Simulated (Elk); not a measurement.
# Ge (I4_1/amd) in Elk: further runs

Runs on Ge. Level: TB-mBJ. Tasks: bands dos, band structure.

Program: Elk 11.2.3 (patched build). These are calculated values, not measurements. Logs are shortened: lines on timing, memory, paths and dates and some standing lists are left out, and cuts for length are marked.

## (1) The structure

It takes space group I4_1/amd (No. 141, tetragonal). The conventional cell has a = 5.149 Å, b = 5.149 Å, c = 2.795 Å, α = 90.00°, β = 90.00°, γ = 90.00°. Around Ge (site symmetry -4m2) lie 6 Ge at 2.67 to 2.79 Å.

This isn't the form of Ge at room conditions, which is diamond.

## (2) Bands dos, TB-mBJ

Input file elk.in:

```
tasks
  0
  21
  10

xctype
  100 208 12

rgkmax
  8.0

gmaxvr
  14.0

lmaxapw
  10

lmaxo
  10

nrmtscf
  1.5

nempty
  8

epsengy
  1e-05

maxscl
  120

stype
  3

swidth
  0.001837466

mixtype
  1

beta0
  0.15

metagga
  .true.

wplot
  200 100 1
  -0.6 0.5

plot1d
  9 80
  0.0 0.0 0.0
  0.0 0.0 0.5
  -0.5 0.5 0.5
  0.0 0.0 0.0
  0.323655812 0.323655812 -0.323655812
  0.25 0.25 0.25
  0.0 0.5 0.0
  -0.323655812 0.676344188 0.323655812
  -0.5 0.5 0.5

sppath
  './'

avec
  -4.86508047957 4.86508047957 2.64072717874
  4.86508047957 -4.86508047957 2.64072717874
  4.86508047957 4.86508047957 -2.64072717874

atoms
  1
  'Ge.in'
  2
  0.5000000000 0.5000000000 0.0000000000   0.000 0.000 0.000
  0.2500000000 0.7500000000 0.5000000000   0.000 0.000 0.000

ngridk
  11 11 11
```

Input file Ge.in:

```
 'Ge'                                       : spsymb
 'germanium'                                : spname
  -32.0000                                  : spzn
   132414.6196                              : spmass
  0.353553E-06    2.4000    46.1060    500    : rminsp, rmt, rmaxsp, nrmt
  12                                        : nstsp
   1   0   1   2.00000  T                   : nsp, lsp, ksp, occsp, spcore
   2   0   1   2.00000  T
   2   1   1   2.00000  T
   2   1   2   4.00000  T
   3   0   1   2.00000  T
   3   1   1   2.00000  T
   3   1   2   4.00000  T
   3   2   2   4.00000  F
   3   2   3   6.00000  F
   4   0   1   2.00000  F
   4   1   1   1.00000  F
   4   1   2   1.00000  F
   1                                        : apword
    0.1500   0  F                           : apwe0, apwdm, apwve
   0                                        : nlx
   5                                        : nlorb
   0   2                                    : lorbl, lorbord
    0.1500   0  F                           : lorbe0, lorbdm, lorbve
    0.1500   1  F
   1   2                                    : lorbl, lorbord
    0.1500   0  F                           : lorbe0, lorbdm, lorbve
    0.1500   1  F
   2   2                                    : lorbl, lorbord
    0.1500   0  F                           : lorbe0, lorbdm, lorbve
    0.1500   1  F
   2   2                                    : lorbl, lorbord
    0.1500   0  F                           : lorbe0, lorbdm, lorbve
   -1.0759   0  T
   0   2                                    : lorbl, lorbord
    0.1500   0  F                           : lorbe0, lorbdm, lorbve
   -0.4380   0  T
```

Potentials or basis: APW+lo.

Run with:

```sh
$ OMP_NUM_THREADS=2 elk
```

INFO.OUT:

```text
┌─────────────────────────┐
│ Elk code version 11.2.3 │
└─────────────────────────┘

All units are atomic (Hartree, Bohr, etc.)

┌─────────────────────────────────────────────────┐
│ Ground-state run starting from atomic densities │
└─────────────────────────────────────────────────┘

Lattice vectors :
  -4.865080480       4.865080480       2.640727179
   4.865080480      -4.865080480       2.640727179
   4.865080480       4.865080480      -2.640727179

Reciprocal lattice vectors :
 -0.2123483791E-17  0.6457432034       1.189669527
  0.6457432034     -0.2123483791E-17   1.189669527
  0.6457432034      0.6457432034      0.4576289657E-17

Unit cell volume      :    250.0135716
Brillouin zone volume :   0.9921469935

Muffin-tin inner radius fraction :   0.1000000000E-01

Nuclei treated as point charges

Species : 1 (Ge)
 parameters loaded from : Ge.in
 name : germanium
 nuclear charge    :   -32.00000000
 electronic charge :    32.00000000
 atomic mass :    132414.6196
 muffin-tin radius :    2.400000000
 number of radial points in muffin-tin :   1497
 inner part over the whole radius :   0.9983131098E-02
 number on inner part of muffin-tin    :    986
 approximate nuclear radius :   0.7637961215E-04
 number of mesh points to nuclear radius :    348
 atomic positions (lattice), magnetic fields (Cartesian) :
  1 :   0.12500000  0.37500000  0.25000000    0.00000000  0.00000000  0.00000000
  2 :  -0.12500000 -0.37500000 -0.25000000    0.00000000  0.00000000  0.00000000

Total number of atoms per unit cell :    2
Total muffin-tin volume :    115.8116716
 ratio of muffin-tin to unit cell volume :   0.4632215396

Spin treatment :
 spin-unpolarised

Number of Bravais lattice symmetries :   16
Number of crystal symmetries         :   16
Crystal has inversion symmetry
Real symmetric eigensolver will be used

k-point grid :     11    11    11
k-point offset :    0.000000000       0.000000000       0.000000000
k-point set is reduced with full crystal symmetry group
Total number of k-points :      126

Muffin-tin radius times maximum |G+k| :    8.000000000
 using average radius
Maximum |G+k| for APW functions       :    3.333333333
Maximum (1/2)|G+k|²                   :    5.555555556
Maximum |G| for potential and density :    16.00000000
Constant for pseudocharge density :   10
 order of it for each species :   17
 order of it for pair densities of each species (exact exchange by exxq0 0: 21) :   13
Radial integration step length :    1

G-vector grid sizes :     40    40    40
Number of G-vectors :    17305

Maximum angular momentum used for
 APW functions            :   10
 outer part of muffin-tin :   10
[... 55 lines left out ...]
 electron entropic           :    -0.48716898047282E-03
 total energy                :     -4118.0119099911
[... 9 lines left out ...]
Charges :
 core                        :    36.00000000
 valence                     :    28.00000000
 interstitial                :    1.702318411
 muffin-tins (core leakage)
  species : 1 (Ge)
   atom 1                    :    31.14884079     (  0.7534725476E-04)
   atom 2                    :    31.14884079     (  0.7534725476E-04)
 total in muffin-tins        :    62.29768159
 total calculated charge     :    63.99985051
 total charge                :    64.00000000
 error                       :   0.1494886326E-03

Tran-Blaha '09 constant c :    1.295996336

┌─────────────────┐
│ Loop number : 2 │
└─────────────────┘

Energies :
 Fermi                       :    -0.72024744600884E-01
 sum of occupied eigenvalues :     -2498.8840981166
 electron kinetic            :      4311.9387631711
 core electron kinetic       :      3980.4057955353
 Coulomb                     :     -8404.8132442296
 Coulomb potential           :     -6520.1741713398
 nuclear-nuclear             :     -585.35933153170
 electron-nuclear            :     -9130.5762706766
 Madelung                    :     -5144.7261585597
 xc potential                :     -290.64868994791
 exchange                    :      0.0000000000000
 correlation                 :      0.0000000000000
 electron entropic           :    -0.27270618957322E-03
 total energy                :     -4092.8747537647
[... 9 lines left out ...]
Charges :
 core                        :    36.00000000
 valence                     :    28.00000000
 interstitial                :    2.370209469
 muffin-tins (core leakage)
  species : 1 (Ge)
   atom 1                    :    30.81489527     (  0.1938089213E-03)
   atom 2                    :    30.81489527     (  0.1938089213E-03)
 total in muffin-tins        :    61.62979053
 total calculated charge     :    63.99961369
 total charge                :    64.00000000
 error                       :   0.3863085841E-03

Tran-Blaha '09 constant c :    1.215258524

RMS change in Kohn-Sham potential (target) :    183.5677131     (   1000000.000    )
Absolute change in total energy (target)   :    25.13715623     (  0.1000000000E-05)

[... 15 loops left out; their totals and residuals stand in TOTENERGY.OUT and RMSDVS.OUT ...]

┌──────────────────┐
│ Loop number : 18 │
└──────────────────┘

Energies :
 Fermi                       :     0.27369150435200
 sum of occupied eigenvalues :     -2420.4184749000
 electron kinetic            :      4289.7423411183
 core electron kinetic       :      3976.0471290314
 Coulomb                     :     -8328.2230130124
 Coulomb potential           :     -6493.8751241001
 nuclear-nuclear             :     -585.35933153170
 electron-nuclear            :     -9004.9280424054
 Madelung                    :     -5081.2854509623
 xc potential                :     -216.28569191818
 exchange                    :      0.0000000000000
 correlation                 :      0.0000000000000
 electron entropic           :    -0.27666494457042E-03
 total energy                :     -4038.4809485590
[... 9 lines left out ...]
Charges :
 core                        :    36.00000000
 valence                     :    28.00000000
 interstitial                :    3.079795342
 muffin-tins (core leakage)
  species : 1 (Ge)
   atom 1                    :    30.46010233     (  0.3030850249E-03)
   atom 2                    :    30.46010233     (  0.3030850249E-03)
 total in muffin-tins        :    60.92020466
 total calculated charge     :    63.99939468
 total charge                :    64.00000000
 error                       :   0.6053225626E-03

Tran-Blaha '09 constant c :    1.144106359

RMS change in Kohn-Sham potential (target) :   0.1306434521E-02 (   1000000.000    )
Absolute change in total energy (target)   :   0.4234493645E-06 (  0.1000000000E-05)

Convergence targets achieved

┌──────────────────┐
│ Loop number : 19 │
└──────────────────┘

Energies :
 Fermi                       :     0.27369150810821
 sum of occupied eigenvalues :     -2420.4184570737
 electron kinetic            :      4289.7423470672
 core electron kinetic       :      3976.0471371540
 Coulomb                     :     -8328.2230046414
 Coulomb potential           :     -6493.8751236376
 nuclear-nuclear             :     -585.35933153170
 electron-nuclear            :     -9004.9280262569
 Madelung                    :     -5081.2854428226
 xc potential                :     -216.28568050320
 exchange                    :      0.0000000000000
 correlation                 :      0.0000000000000
 electron entropic           :    -0.27666494284074E-03
 total energy                :     -4038.4809342392
[... 9 lines left out ...]
Charges :
 core                        :    36.00000000
 valence                     :    28.00000000
 interstitial                :    3.079795343
 muffin-tins (core leakage)
  species : 1 (Ge)
   atom 1                    :    30.46010233     (  0.3030850853E-03)
   atom 2                    :    30.46010233     (  0.3030850853E-03)
 total in muffin-tins        :    60.92020466
 total calculated charge     :    63.99939468
 total charge                :    64.00000000
 error                       :   0.6053226832E-03

Tran-Blaha '09 constant c :    1.144106366

┌──────────────────────────────┐
│ Self-consistent loop stopped │
└──────────────────────────────┘

Warning : core states of species 1 leak from the muffin-tin :   0.3030850853E-03

Wrote STATE.OUT
```

stdout:

```text
┌─────────────────────────────────┐
│ Elk code version 11.2.3 started │
└─────────────────────────────────┘

Info(readinput): parameters set by metagga option
 lmaxi : 2
 gmaxvr :    16.00000000
 nrmtscf :    3.000000000
 msmgmt : 4
 epspot :    1000000.000
 epsengy :   0.1000000000E-05
 rminall :   0.1000000000E-04

┌──────────────────┐
│ Current task : 0 │
└──────────────────┘

Info(findsymcrys): atomic basis shift (lattice) :
  0.6250000000      0.8750000000      0.2500000000
See GEOMETRY.OUT for new atomic positions

┌───────────────────┐
│ Current task : 21 │
└───────────────────┘

Info(bandstr):
 Band structure plot written to BAND_Sss_Aaaaa.OUT
 for all species and atoms

 Columns in the file are :
  distance, eigenvalue, total atomic character, l character (l = 0...3)

 Fermi energy is at zero in plot

 Vertex location lines written to BANDLINES.OUT

┌───────────────────┐
│ Current task : 10 │
└───────────────────┘

Info(writedos):
 Total density of states written to TDOS.OUT

 Partial density of states written to PDOS_Sss_Aaaaa.OUT
 for all species and atoms

 Spin-quantisation axis :    0.000000000       0.000000000       1.000000000

 Eigenvalues of a random matrix symmetrised with the site
 symmetries in the Yₗₘ basis written to ELMIREP.OUT for all
 species and atoms. Degenerate eigenvalues correspond to
 irreducible representations of each site symmetry group

 Interstitial density of states written to IDOS.OUT

 Fermi energy is at zero in plots

 DOS units are states/Hartree/unit cell

┌──────────────────┐
│ Elk code stopped │
└──────────────────┘
```

Wall time 8.2 min (2 threads of Arm Neoverse V2, shared host); peak memory 0.22 GiB.

Results:

* Band gap along the path: none (metal or under the smearing width)
* Density of states at the Fermi level: 0.91 states/eV per cell

Levels at the corners of the path, in eV from the Fermi level:
| point | band 11 | band 12 | band 13 | band 14 | band 15 | band 16 | band 17 | band 18 |
| --- | --- | --- | --- | --- | --- | --- | --- | --- |
| Γ | -13.31 | -3.88 | -2.45 | -2.45 | 3.23 | 7.79 | 7.79 | 8.18 |
| X | -10.56 | -10.56 | 0.50 | 0.50 | 2.01 | 2.01 | 7.74 | 7.74 |
| M | -8.84 | -8.84 | -5.98 | -5.98 | 6.21 | 6.21 | 11.36 | 11.36 |
| Γ | -13.31 | -3.88 | -2.45 | -2.45 | 3.23 | 7.79 | 7.79 | 8.18 |
| Z | -7.36 | -6.40 | -3.86 | -3.69 | -3.69 | 3.98 | 6.64 | 6.64 |
| P | -6.83 | -6.83 | -4.40 | -4.40 | 4.20 | 4.20 | 5.07 | 5.07 |
| N | -8.01 | -6.39 | -2.53 | -2.09 | -1.47 | 2.47 | 3.67 | 5.50 |
| Z1 | -7.36 | -6.40 | -3.86 | -3.69 | -3.69 | 3.98 | 6.64 | 6.64 |
| M | -8.84 | -8.84 | -5.98 | -5.98 | 6.21 | 6.21 | 11.36 | 11.36 |

States per cell in windows of 1 eV (zero at the Fermi level; states under -8 eV left out):
| from (eV) | total | Ge1_p | Ge2_p | Ge1_s | Ge2_s | Ge1_d | Ge2_d |
| --- | --- | --- | --- | --- | --- | --- | --- |
| -8.0 | 0.56 | 0.03 | 0.03 | 0.16 | 0.16 | 0.00 | 0.00 |
| -7.0 | 0.51 | 0.04 | 0.04 | 0.13 | 0.13 | 0.00 | 0.00 |
| -6.0 | 0.38 | 0.05 | 0.05 | 0.08 | 0.08 | 0.00 | 0.00 |
| -5.0 | 0.65 | 0.12 | 0.12 | 0.06 | 0.06 | 0.01 | 0.01 |
| -4.0 | 0.82 | 0.17 | 0.17 | 0.05 | 0.05 | 0.01 | 0.01 |
| -3.0 | 0.83 | 0.20 | 0.20 | 0.03 | 0.03 | 0.01 | 0.01 |
| -2.0 | 1.07 | 0.27 | 0.27 | 0.03 | 0.03 | 0.02 | 0.02 |
| -1.0 | 0.84 | 0.20 | 0.20 | 0.04 | 0.04 | 0.02 | 0.02 |
| 0.0 | 0.70 | 0.16 | 0.16 | 0.04 | 0.04 | 0.02 | 0.02 |
| 1.0 | 0.74 | 0.16 | 0.16 | 0.05 | 0.05 | 0.03 | 0.03 |
| 2.0 | 0.97 | 0.20 | 0.20 | 0.06 | 0.06 | 0.04 | 0.04 |
| 3.0 | 0.86 | 0.17 | 0.17 | 0.04 | 0.04 | 0.04 | 0.04 |
| 4.0 | 1.17 | 0.23 | 0.23 | 0.04 | 0.04 | 0.06 | 0.06 |
| 5.0 | 1.33 | 0.29 | 0.29 | 0.03 | 0.03 | 0.06 | 0.06 |
| 6.0 | 0.93 | 0.22 | 0.22 | 0.02 | 0.02 | 0.04 | 0.04 |
| 7.0 | 1.16 | 0.27 | 0.27 | 0.02 | 0.02 | 0.06 | 0.06 |

Caveat: this is a model potential without an energy functional, so only levels have meaning; some core charge leaks from the spheres.

## (3) Band structure, TB-mBJ, spin-orbit coupling, no magnetisation

elk.in: that of step 2 with these lines changed.

```diff
@@ -3,3 +3,2 @@
   21
-  10
 
@@ -24,3 +23,3 @@
 nempty
-  8
+  12
 
@@ -38,2 +37,8 @@
 
+spinorb
+  .true.
+
+cmagz
+  .true.
+
 mixtype
@@ -46,6 +51,2 @@
   .true.
-
-wplot
-  200 100 1
-  -0.6 0.5
 
@@ -79,2 +80,2 @@
 ngridk
-  11 11 11
+  8 8 8
```

Ge.in is that of step 2.

Potentials or basis: APW+lo.

Run with:

```sh
$ OMP_NUM_THREADS=2 elk
```

Run time: 27 min. Hardware: 2 threads of Arm Neoverse V2, shared host; peak memory 0.51 GiB.

Results (log left out):

* Band gap along the path: none (metal or under the smearing width)
* Density of states at the Fermi level: 0.84 states/eV per cell

Levels at the corners of the path, in eV from the Fermi level:
| point | band 26 | band 27 | band 28 | band 29 | band 30 | band 31 |
| --- | --- | --- | --- | --- | --- | --- |
| Γ | -2.47 | -2.32 | -2.32 | 3.29 | 3.29 | 7.70 |
| X | 0.56 | 0.56 | 0.56 | 2.08 | 2.08 | 2.08 |
| M | -5.92 | -5.92 | -5.92 | 6.27 | 6.27 | 6.27 |
| Γ | -2.47 | -2.32 | -2.32 | 3.29 | 3.29 | 7.70 |
| Z | -3.81 | -3.64 | -3.64 | -3.61 | -3.61 | 4.04 |
| P | -4.35 | -4.32 | -4.32 | 4.19 | 4.19 | 4.33 |
| N | -2.46 | -2.04 | -2.04 | -1.40 | -1.40 | 2.53 |
| Z1 | -3.81 | -3.64 | -3.64 | -3.61 | -3.61 | 4.04 |
| M | -5.92 | -5.92 | -5.92 | 6.27 | 6.27 | 6.27 |

Caveat: this is a model potential without an energy functional, so only levels have meaning; spin-orbit coupling enters by a second variation, which tends to give splittings of heavy p shells too low and no reliable volumes; some core charge leaks from the spheres.
